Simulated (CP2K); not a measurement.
Input of a CP2K 2026.2 run:

Contents of mgh2_scf.inp:

```
&GLOBAL
  PROJECT mgh2_scf
  RUN_TYPE ENERGY_FORCE
  PRINT_LEVEL LOW
&END GLOBAL
&FORCE_EVAL
  METHOD QS
  STRESS_TENSOR ANALYTICAL
  &DFT
    BASIS_SET_FILE_NAME BASIS_MOLOPT_UZH
    POTENTIAL_FILE_NAME POTENTIAL_UZH
    &MGRID
      CUTOFF 1400
      REL_CUTOFF 60
      NGRIDS 4
    &END MGRID
    &QS
      METHOD GPW
      EPS_DEFAULT 1.0E-10
    &END QS
    &KPOINTS
      SCHEME MONKHORST-PACK 10 10 10
      GAMMA_CENTERED T
      SYMMETRY T
      SYMMETRY_BACKEND SPGLIB
    &END KPOINTS
    &SCF
      SCF_GUESS ATOMIC
      EPS_SCF 1.0E-6
      MAX_SCF 100
      ADDED_MOS 12
      CHOLESKY OFF
      EPS_EIGVAL 1.0E-7
      &DIAGONALIZATION ON
        ALGORITHM STANDARD
      &END DIAGONALIZATION
      &MIXING ON
        METHOD BROYDEN_MIXING
        ALPHA 0.4
        BETA 1.5
        NBUFFER 8
      &END MIXING
      &SMEAR ON
        METHOD GAUSSIAN
        SIGMA [eV] 0.02
      &END SMEAR
    &END SCF
    &XC
      &XC_FUNCTIONAL
        &GGA_X_PBE
        &END GGA_X_PBE
        &GGA_C_PBE
        &END GGA_C_PBE
      &END XC_FUNCTIONAL
    &END XC
    &PRINT
      &KPOINTS ON
      &END KPOINTS
      &MULLIKEN ON
      &END MULLIKEN
      &MO ON
        ENERGIES T
        OCCUPATION_NUMBERS T
        &EACH
          QS_SCF 0
        &END EACH
        ADD_LAST NUMERIC
      &END MO
    &END PRINT
  &END DFT
  &SUBSYS
    &CELL
      A 3.3673374777 0.0000000000 0.0000000000
      B 1.6836687388 2.9161997988 0.0000000000
      C 1.6836687388 0.9720665996 2.7494195373
      PERIODIC XYZ
    &END CELL
    &COORD
      SCALED
      Mg  0.0000000000 0.0000000000 0.0000000000
      H   0.7500000000 0.7500000000 0.7500000000
      H   0.2500000000 0.2500000000 0.2500000000
    &END COORD
    &KIND Mg
      BASIS_SET TZVP-MOLOPT-PBE-GTH-q10
      POTENTIAL GTH-PBE-q10
    &END KIND
    &KIND H
      BASIS_SET TZVP-MOLOPT-PBE-GTH-q1
      POTENTIAL GTH-PBE-q1
    &END KIND
    &PRINT
      &ATOMIC_COORDINATES ON
      &END ATOMIC_COORDINATES
      &CELL ON
      &END CELL
    &END PRINT
  &END SUBSYS
  &PRINT
    &FORCES ON
    &END FORCES
    &STRESS_TENSOR ON
    &END STRESS_TENSOR
  &END PRINT
&END FORCE_EVAL
```

Potentials or basis: POTENTIAL_UZH Mg GTH-PBE-q10, H GTH-PBE-q1; TZVP-MOLOPT-PBE-GTH basis.

Launch:

```sh
$ OMP_NUM_THREADS=1 cp2k.psmp -i mgh2_scf.inp -o mgh2_scf.out
```

Problem. Estimate the Mulliken charges.

Solution. Mg +1.15; H -0.58 e.

Problem. Estimate the pressure.

Solution. 1.3 GPa.

Problem. What does it give for the band gap on the k mesh?

Solution. None (metal or under the smearing width).

Caveat: the basis of atomic orbitals isn't converged, which shifts pressures, moduli and gaps; the run breaks the cell's symmetry a little.

The PBE single point behind this (3 atoms in its input) took 40 s of wall time on one thread of Intel Xeon 6975P-C (Granite Rapids). The host was shared, so the time is rough.
